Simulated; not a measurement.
# NaTiS2 (database structure): how the settings move a single-point run

Aim: see which settings change the result for NaTiS2 (database structure), by how much, and at what cost.

Program: an electronic-structure code. Level of theory: reference: DFT PBE, plane waves, PAW, scalar-relativistic, no spin polarisation. These are calculated values, not measurements.

## Step 1: The structure to begin with

Symmetry: R-3m, No. 166, trigonal system. The conventional cell has a = 3.442 Å, b = 3.442 Å, c = 20.422 Å, α = 90.00°, β = 90.00°, γ = 120.00°. Around Ti (site symmetry -3m) lie 6 S at 2.33 Å. Na (site symmetry -3m) is surrounded by 6 S at 2.96 Å. S (site symmetry 3m) is surrounded by 3 Ti at 2.33 Å and 3 Na at 2.96 Å.

Structure file:

```cif
data_structure
_symmetry_space_group_name_H-M 'R-3m:H'
_symmetry_Int_Tables_number 166
_cell_length_a 3.4424
_cell_length_b 3.4424
_cell_length_c 20.4224
_cell_angle_alpha 90.000
_cell_angle_beta 90.000
_cell_angle_gamma 120.000
_cell_volume 209.59
loop_
_atom_site_label
_atom_site_type_symbol
_atom_site_symmetry_multiplicity
_atom_site_Wyckoff_symbol
_atom_site_fract_x
_atom_site_fract_y
_atom_site_fract_z
_atom_site_occupancy
Ti1 Ti 3 a 0.00000 0.00000 0.00000 1
Na1 Na 3 b 0.33333 0.66667 0.16667 1
S1 S 6 c 0.00000 0.00000 0.27400 1
```

## Step 2: Baseline

File input.yaml:

```yaml
crystal:
  lattice:
    - [1.721214, 2.981227, 0.0]
    - [-1.721214, 2.981227, 0.0]
    - [-1.721214, 0.993739, 6.807452]
  atoms:
    - { symbol: Ti, position: [0.0, 0.0, 0.0] }
    - { symbol: Na, position: [0.5, 0.0, 0.5] }
    - { symbol: S, position: [0.274, 0.452, 0.822] }
    - { symbol: S, position: [0.726, 0.548, 0.178] }
  symmetry: { tolerance: 0.0003 }
kpoints:
  mp_grid: { grid: [6, 6, 6], shift: [0, 0, 0] }
magnetization:
  spin_polarized: false
scf:
  occupations: { method: fermi_dirac }
hamiltonian:
  pseudopotentials: { kind: paw }
  xc: pbe
basis:
  ecutwfc: 420
output:
  forces: true
  stress: true
  eigenvalues: true
```

The run is started by

```console
$ dft run input.yaml --threads 1 --pin off --max-ram 2560MiB --backend cpu --events-out ev --progress --plain --runs-dir out
```

Output (excerpt; [...] marks lines left out):

```text
Warning: crystal.lattice misses the space group found at crystal.symmetry.tolerance 3.0e-4 in a digit that the deck types, which is why this is a warning: making the lattice exact moves one of its numbers by a whole unit of that number's last typed decimal, or more. The operation that it [...]
Warning: RAYON_NUM_THREADS=1 ignored (pool sized by the plan → 1); use --threads N
[...]
Pseudopotentials: kind: paw
Pseudopotential: Ti, paw, valence charge 12, recommended cutoff 420 eV (normal), Ti.paw
Pseudopotential: Na, paw, valence charge 9, recommended cutoff 420 eV (normal), Na.paw
Pseudopotential: S, paw, valence charge 6, recommended cutoff 420 eV (normal), S.paw
Functional definition: PBE
[...]
Crystal: 4 atoms, lattice volume = 69.863 Å³
Basis set: ecut = 420 eV, 1367 PW (Γ), exchange–correlation on 48×48×96 points (8 copies of the dense FFT grid, shifted against one another)
Bands: 21, of which v1, the nominal top of the filled ones, is band 17 counted from 1 (16 counted from 0)
Symmetry: 12 space group operations
Space group: R-3m (ITA 166), of the structure as read, at distance tolerance 1.2e-3 Å
k-points: 32 of 216
[...]
SCF iter   1: F=—  HF=-5794.825093 eV  |F-HF|=—  |Δ(HF+E_count)|=         —  Δρ=2.21e-3  dr2=4.72e-3  ethr=1.77e-3  ⟨swp⟩=5.1  Hψ=3274  notcnv=0
[...]
SCF iter   6: F=-5794.822650 eV  HF=-5794.822650 eV  |F-HF|=2.22e-8  |Δ(HF+E_count)|=   6.74e-8  Δρ=5.22e-6  dr2=2.75e-8  ethr=3.03e-10  ⟨swp⟩=4.3  Hψ=2314  notcnv=0
[...]
SCF converged after 6 iterations
Free energy (F): -5794.822650 eV
[...]
E sigma→0 (E₀):  -5794.779441 eV
Entropy (-TS):   -0.086419 eV (-21.605 meV/atom)
Fermi energy:    9.438027 eV
[...]
--- Forces (eV/Å), atoms counted from 1 ---
  atom   1  Ti     0.00000000     0.00000000     0.00000000
  atom   2  Na     0.00000000    -0.00000000     0.00000000
  atom   3  S      0.00000000     0.00000087    -3.55519692
  atom   4  S      0.00000000    -0.00000087     3.55519692
[...]
--- Stress (GPa, compression-positive) ---
       15.100556       0.000000       0.000000
        0.000000      15.100556       0.000000
        0.000000       0.000000      13.820678
  P = ⅓ Tr σ = 14.6739 GPa (146.739 kbar)
--- Band table (eV; the first three rows and the last of 32) ---
  k-point 0: bands = ["-48.1523", "-43.8429", "-24.4855", "-24.4855", "-24.3871", "-15.7518", "-15.7518", "-15.7328", "-5.8556", "-3.9730", "2.7360", "4.8136", "4.8136", "6.8806", "8.0248", "8.0248", "9.2784", "9.2784", "9.5303", "11.8729", "12.8979"]
[...]
```

Run time: 1.9 s. Hardware: 1 thread of Intel Xeon Platinum 8488C (Sapphire Rapids), shared host; peak memory 0.4 GiB.

## Step 3: Changing settings: mp_grid.grid [4, 4, 4], dispersion d4

Edit input.yaml of step 2 so:

```diff
@@ -12,3 +12,3 @@
 kpoints:
-  mp_grid: { grid: [6, 6, 6], shift: [0, 0, 0] }
+  mp_grid: { grid: [4, 4, 4], shift: [0, 0, 0] }
 magnetization:
@@ -20,2 +20,3 @@
   xc: pbe
+  dispersion: d4
 basis:
```

The run is started by

```console
$ dft run input.yaml --threads 1 --pin off --max-ram 2560MiB --backend cpu --events-out ev --progress --plain --runs-dir out
```

Output (excerpt; [...] marks lines left out):

```text
Warning: crystal.lattice misses the space group found at crystal.symmetry.tolerance 3.0e-4 in a digit that the deck types, which is why this is a warning: making the lattice exact moves one of its numbers by a whole unit of that number's last typed decimal, or more. The operation that it [...]
Warning: RAYON_NUM_THREADS=1 ignored (pool sized by the plan → 1); use --threads N
[...]
[... 5 set-up lines as earlier in the session ...]
[...]
Crystal: 4 atoms, lattice volume = 69.863 Å³
Basis set: ecut = 420 eV, 1367 PW (Γ), exchange–correlation on 48×48×96 points (8 copies of the dense FFT grid, shifted against one another)
Bands: 21, of which v1, the nominal top of the filled ones, is band 17 counted from 1 (16 counted from 0)
[... 2 set-up lines as earlier in the session ...]
k-points: 13 of 64
[...]
SCF iter   1: F=—  HF=-5795.811946 eV  |F-HF|=—  |Δ(HF+E_count)|=         —  Δρ=3.58e-3  dr2=1.39e-2  ethr=1.77e-3  ⟨swp⟩=5.1  Hψ=1306  notcnv=0
[...]
SCF iter   6: F=-5795.808771 eV  HF=-5795.808771 eV  |F-HF|=3.76e-8  |Δ(HF+E_count)|=   4.07e-8  Δρ=8.53e-6  dr2=6.27e-8  ethr=3.03e-10  ⟨swp⟩=3.8  Hψ=1055  notcnv=0
[...]
SCF converged after 6 iterations
Free energy (F): -5795.808771 eV
[...]
E sigma→0 (E₀):  -5795.773030 eV
Entropy (-TS):   -0.071482 eV (-17.870 meV/atom)
Fermi energy:    9.269351 eV
[...]
--- Forces (eV/Å), atoms counted from 1 ---
  atom   1  Ti     0.00000000    -0.00000000     0.00000000
  atom   2  Na    -0.00000000     0.00000000     0.00000000
  atom   3  S      0.00000000     0.00000088    -3.58433113
  atom   4  S      0.00000000    -0.00000088     3.58433113
[...]
--- Stress (GPa, compression-positive) ---
       12.789559       0.000000      -0.000000
        0.000000      12.789559       0.000000
        0.000000       0.000000      12.343382
  P = ⅓ Tr σ = 12.6408 GPa (126.408 kbar)
--- Band table (eV; the first three rows and the last of 13) ---
[... band rows left out ...]
[...]
```

Wall time 1.2 s (1 thread of Intel Xeon Platinum 8488C (Sapphire Rapids), shared host); peak memory 0.37 GiB.

The energy moves by -246.5 meV/atom, nearly all of it the dispersion term itself (-240.6 meV/atom); that offset belongs to the model and is no gain or loss of stability; the pressure goes from 14.7 to 12.6 GPa and the largest force goes from 3.56 to 3.58 eV/Å.

## Step 4: Variant: hubbard.sites [{species: Ti, l: d, u_eff: 2.0}], hubbard.double_counting fll, ecutwfc 44.1 Ry

Edit input.yaml of step 2 so:

```diff
@@ -20,4 +20,5 @@
   xc: pbe
+  hubbard: { sites: [{ species: Ti, l: d, u_eff: 2.0 }], double_counting: fll }
 basis:
-  ecutwfc: 420
+  ecutwfc: "44.1 Ry"
 output:
@@ -26 +27,5 @@
   eigenvalues: true
+  write_density: true
+  write_potential: true
+  elf: true
+  volumetric_format: npy
```

The run is started by

```console
$ dft run input.yaml --threads 1 --pin off --max-ram 2560MiB --backend cpu --events-out ev --progress --plain --runs-dir out
```

Output (excerpt; [...] marks lines left out):

```text
Warning: crystal.lattice misses the space group found at crystal.symmetry.tolerance 3.0e-4 in a digit that the deck types, which is why this is a warning: making the lattice exact moves one of its numbers by a whole unit of that number's last typed decimal, or more. The operation that it [...]
Warning: RAYON_NUM_THREADS=1 ignored (pool sized by the plan → 1); use --threads N
Ti: projections on atomic orbitals take those of the free atom [Ne] 3s2 3p6 3d2 4s2, of charge +0.00 (hamiltonian.pseudopotentials.projection_atoms); the dataset's partial waves leave at most 4.1e-7 of an orbital's norm unspanned inside its sphere
Na: projections on atomic orbitals take those of the free atom [He] 2s2 2p6 3s1, of charge +0.00 (hamiltonian.pseudopotentials.projection_atoms); the dataset's partial waves leave at most 1.8e-8 of an orbital's norm unspanned inside its sphere
[...]
[... 1 set-up line as earlier in the session ...]
k-points: 32 of 216
[...]
SCF iter   1: F=—  HF=-5793.004226 eV  |F-HF|=—  |Δ(HF+E_count)|=         —  Δρ=4.23e-2  dr2=9.60e-1  ethr=2.90e-3  ⟨swp⟩=1.0  Hψ=4150  notcnv=0
[...]
SCF iter  10: F=-5792.794510 eV  HF=-5792.794510 eV  |F-HF|=3.69e-9  |Δ(HF+E_count)|=   6.11e-9  Δρ=5.23e-6  dr2=3.26e-8  ethr=3.03e-10  ⟨swp⟩=6.5  Hψ=4224  notcnv=0
[...]
SCF converged after 10 iterations
Free energy (F): -5792.794510 eV
[...]
E sigma→0 (E₀):  -5792.756030 eV
Entropy (-TS):   -0.076961 eV (-19.240 meV/atom)
Fermi energy:    9.643228 eV
[...]
--- Forces (eV/Å), atoms counted from 1 ---
  atom   1  Ti     0.00000000    -0.00000000     0.00000000
  atom   2  Na    -0.00000000     0.00000000     0.00000000
  atom   3  S      0.00000000     0.00000089    -3.63391377
  atom   4  S     -0.00000000    -0.00000089     3.63391377
[...]
--- Stress (GPa, compression-positive) ---
       16.603241      -0.000000       0.000000
        0.000000      16.603241       0.000001
        0.000000       0.000001      14.420587
  P = ⅓ Tr σ = 15.8757 GPa (158.757 kbar)
--- Band table (eV; the first three rows and the last of 32) ---
[... band rows left out ...]
[...]
Occupation matrices written to <dir>
```

Run time: 6.5 s. Hardware: 1 thread of Intel Xeon Platinum 8488C (Sapphire Rapids), shared host; peak memory 0.5 GiB.

Changing the Hubbard U and cutoff moves the energy by +507.0 meV/atom, and the pressure goes from 14.7 to 15.9 GPa and the largest force goes from 3.56 to 3.63 eV/Å. The U term adds an energy of its own, so the shift says nothing about which run is better.

## Step 5: Changing settings: mp_grid.grid [5, 5, 5], preconditioner ldos, hubbard.sites [{species: Ti, l: d, u_eff: 5.0}], hubbard.double_counting fll

Edit input.yaml of step 2 so:

```diff
@@ -12,3 +12,3 @@
 kpoints:
-  mp_grid: { grid: [6, 6, 6], shift: [0, 0, 0] }
+  mp_grid: { grid: [5, 5, 5], shift: [0, 0, 0] }
 magnetization:
@@ -17,2 +17,3 @@
   occupations: { method: fermi_dirac }
+  mixing: { preconditioner: ldos }
 hamiltonian:
@@ -20,2 +21,3 @@
   xc: pbe
+  hubbard: { sites: [{ species: Ti, l: d, u_eff: 5.0 }], double_counting: fll }
 basis:
```

The run is started by

```console
$ dft run input.yaml --threads 1 --pin off --max-ram 2560MiB --backend cpu --events-out ev --progress --plain --runs-dir out
```

Output (excerpt; [...] marks lines left out):

```text
Warning: crystal.lattice misses the space group found at crystal.symmetry.tolerance 3.0e-4 in a digit that the deck types, which is why this is a warning: making the lattice exact moves one of its numbers by a whole unit of that number's last typed decimal, or more. The operation that it [...]
Warning: RAYON_NUM_THREADS=1 ignored (pool sized by the plan → 1); use --threads N
Ti: projections on atomic orbitals take those of the free atom [Ne] 3s2 3p6 3d2 4s2, of charge +0.00 (hamiltonian.pseudopotentials.projection_atoms); the dataset's partial waves leave at most 4.1e-7 of an orbital's norm unspanned inside its sphere
Na: projections on atomic orbitals take those of the free atom [He] 2s2 2p6 3s1, of charge +0.00 (hamiltonian.pseudopotentials.projection_atoms); the dataset's partial waves leave at most 1.8e-8 of an orbital's norm unspanned inside its sphere
[...]
[... 1 set-up line as earlier in the session ...]
k-points: 19 of 125
[...]
SCF iter   1: F=—  HF=-5789.987218 eV  |F-HF|=—  |Δ(HF+E_count)|=         —  Δρ=4.58e-2  dr2=1.19e0  ethr=3.10e-3  ⟨swp⟩=5.1  Hψ=1913  notcnv=0
[...]
SCF iter  10: F=-5789.882727 eV  HF=-5789.882727 eV  |F-HF|=2.81e-8  |Δ(HF+E_count)|=   1.72e-7  Δρ=8.61e-6  dr2=4.03e-8  ethr=3.03e-10  ⟨swp⟩=5.2  Hψ=1677  notcnv=0
[...]
SCF converged after 10 iterations
Free energy (F): -5789.882727 eV
[...]
E sigma→0 (E₀):  -5789.862203 eV
Entropy (-TS):   -0.041047 eV (-10.262 meV/atom)
Fermi energy:    9.853973 eV
[...]
--- Forces (eV/Å), atoms counted from 1 ---
  atom   1  Ti     0.00000000     0.00000000     0.00000000
  atom   2  Na    -0.00000000    -0.00000000     0.00000000
  atom   3  S      0.00000000     0.00000091    -3.71880820
  atom   4  S     -0.00000000    -0.00000091     3.71880820
[...]
--- Stress (GPa, compression-positive) ---
       19.664064       0.000000       0.000000
       -0.000000      19.664064       0.000001
        0.000000       0.000001      14.903621
  P = ⅓ Tr σ = 18.0773 GPa (180.773 kbar)
--- Band table (eV; the first three rows and the last of 19) ---
[... band rows left out ...]
[...]
Occupation matrices written to <dir>
```

Run time: 3 s. Hardware: 1 thread of Intel Xeon Platinum 8488C (Sapphire Rapids), shared host; peak memory 0.41 GiB.

Changing the k-point mesh, mixing and Hubbard U moves the energy by +1.23 eV/atom, and the pressure goes from 14.7 to 18.1 GPa and the largest force goes from 3.56 to 3.72 eV/Å. The U term adds an energy of its own, so the shift says nothing about which run is better. Cost: 10 SCF cycles against 6, 3 s against 1.9 s.

## Step 6: Changed: mixing.algorithm msr1, mixing.beta 0.2, mixing.ndim 16, eigensolver.kind davidson, ecutwfc 25.7 Ry

Edit input.yaml of step 2 so:

```diff
@@ -17,2 +17,4 @@
   occupations: { method: fermi_dirac }
+  mixing: { algorithm: msr1, beta: 0.2, ndim: 16 }
+  eigensolver: { kind: davidson }
 hamiltonian:
@@ -21,3 +23,3 @@
 basis:
-  ecutwfc: 420
+  ecutwfc: "25.7 Ry"
 output:
```

The run is started by

```console
$ dft run input.yaml --threads 1 --pin off --max-ram 2560MiB --backend cpu --events-out ev --progress --plain --runs-dir out
```

Output (excerpt; [...] marks lines left out):

```text
Warning: crystal.lattice misses the space group found at crystal.symmetry.tolerance 3.0e-4 in a digit that the deck types, which is why this is a warning: making the lattice exact moves one of its numbers by a whole unit of that number's last typed decimal, or more. The operation that it [...]
Warning: basis.ecutwfc = 349.6663132609458 eV is below the records' recommended 420 eV, and the density's cutoff is lower with it unless basis.ecutrho_ratio is high enough to keep the records' density cutoff: compare with a run at a higher cutoff
Warning: RAYON_NUM_THREADS=1 ignored (pool sized by the plan → 1); use --threads N
[...]
[... 5 set-up lines as earlier in the session ...]
[...]
Crystal: 4 atoms, lattice volume = 69.863 Å³
Basis set: ecut = 349.6663132609458 eV, 1011 PW (Γ), exchange–correlation on 48×48×90 points (8 copies of the dense FFT grid, shifted against one another)
Bands: 21, of which v1, the nominal top of the filled ones, is band 17 counted from 1 (16 counted from 0)
[... 2 set-up lines as earlier in the session ...]
k-points: 32 of 216
[...]
SCF iter   1: F=—  HF=-5794.810593 eV  |F-HF|=—  |Δ(HF+E_count)|=         —  Δρ=2.24e-3  dr2=4.52e-3  ethr=1.77e-3  ⟨swp⟩=6.3  Hψ=2693  notcnv=0
[...]
SCF iter   6: F=-5794.809301 eV  HF=-5794.809301 eV  |F-HF|=1.01e-8  |Δ(HF+E_count)|=   2.97e-7  Δρ=1.19e-5  dr2=8.41e-8  ethr=7.67e-9  ⟨swp⟩=4.0  Hψ=1718  notcnv=0
[...]
SCF converged after 6 iterations
Free energy (F): -5794.809301 eV
[...]
E sigma→0 (E₀):  -5794.766078 eV
Entropy (-TS):   -0.086446 eV (-21.612 meV/atom)
Fermi energy:    9.437410 eV
[...]
--- Forces (eV/Å), atoms counted from 1 ---
  atom   1  Ti     0.00000000     0.00000000     0.00000000
  atom   2  Na     0.00000000     0.00000000     0.00000000
  atom   3  S      0.00000000     0.00000087    -3.55555229
  atom   4  S      0.00000000    -0.00000087     3.55555229
[...]
--- Stress (GPa, compression-positive) ---
       15.110436       0.000000       0.000000
        0.000000      15.110436       0.000000
        0.000000       0.000000      13.817391
  P = ⅓ Tr σ = 14.6794 GPa (146.794 kbar)
--- Band table (eV; the first three rows and the last of 32) ---
[... band rows left out ...]
[...]
```

Wall time 2.2 s (1 thread of Intel Xeon Platinum 8488C (Sapphire Rapids), shared host); peak memory 0.39 GiB.

Changing the mixing, solver and cutoff moves the energy by +3.3 meV/atom. The lower cutoff gives the higher energy: the smaller basis describes the state less well. The log warns that the cutoff is under what these potentials recommend, so the shift is basis error. These settings are too coarse to quote as the system's properties.

## Step 7: All runs together

| run | ending | energy change | pressure (GPa) | gap (eV) | force (eV/Å) | cycles | time |
| --- | --- | --- | --- | --- | --- | --- | --- |
| reference | converged | 0 | 14.7 | 0.00 | 3.56 | 6 | 1.9 s |
| 1: mp_grid.grid [4, 4, 4], dispersion d4 | converged | -246.5 meV/atom (offset of the dispersion model) | 12.6 | 0.00 | 3.58 | 6 | 1.2 s |
| 2: hubbard.sites [{species: Ti, l: d, u_eff: 2.0}], hubbard.double_counting fll, ecutwfc 44.1 Ry | converged | +507.0 meV/atom (U changed: no physical gain or loss) | 15.9 | 0.00 | 3.63 | 10 | 6.5 s |
| 3: mp_grid.grid [5, 5, 5], preconditioner ldos, hubbard.sites [{species: Ti, l: d, u_eff: 5.0}], hubbard.double_counting fll | converged | +1.23 eV/atom (U changed: no physical gain or loss) | 18.1 | 0.00 | 3.72 | 10 | 3 s |
| 4: mixing.algorithm msr1, mixing.beta 0.2, mixing.ndim 16, eigensolver.kind davidson, ecutwfc 25.7 Ry | converged | +3.3 meV/atom | 14.7 | 0.00 | 3.56 | 6 | 2.2 s |

Times don't compare one to one where runs were asked for different outputs or read a saved state (see the inputs); cycles may leave out searches for a lower state.

Residual by cycle in the longest SCF loop of each run; runs are numbered as in the table. The quantity is the density residual dr2, in eV.

| cycle | reference | run 1 | run 2 | run 3 | run 4 |
| --- | --- | --- | --- | --- | --- |
| 1 | 0.00472 | 0.0139 | 0.96 | 1.19 | 0.00452 |
| 2 | 0.00222 | 0.00279 | 0.321 | 0.328 | 0.00234 |
| 3 | 9.3e-5 | 5.1e-4 | 0.0272 | 0.0453 | 8.5e-5 |
| 4 | 3.9e-6 | 4.4e-5 | 0.00468 | 0.0118 | 4.2e-5 |
| 5 | 4.0e-7 | 2.8e-6 | 0.00119 | 0.00272 | 2.5e-6 |
| 6 | 2.8e-8 | 6.3e-8 | 0.001 | 3.2e-4 | 8.4e-8 |
| 7 | - | - | 1.8e-4 | 3.4e-5 | - |
| 8 | - | - | 8.6e-6 | 9.5e-6 | - |
| 9 | - | - | 8.5e-7 | 4.0e-7 | - |
| 10 | - | - | 3.3e-8 | 4.0e-8 | - |

«mixing.algorithm msr1, mixing.beta 0.2, mixing.ndim 16, eigensolver.kind davidson, ecutwfc 25.7 Ry» moves the energy by +3.3 meV/atom. Run 4 ran under the cutoff that the potentials recommend, as the log warns, so basis error is mixed into its values. A changed U is a change of model: its shifts are not errors of convergence. The structure is not at rest: the sound run finds 15 GPa, so these are no properties of the relaxed crystal. The reference has no spin polarisation; with Ti present, a magnetic state may lie lower.

The reference is no final answer either: its mesh is coarse for a cell with so small a gap or none.
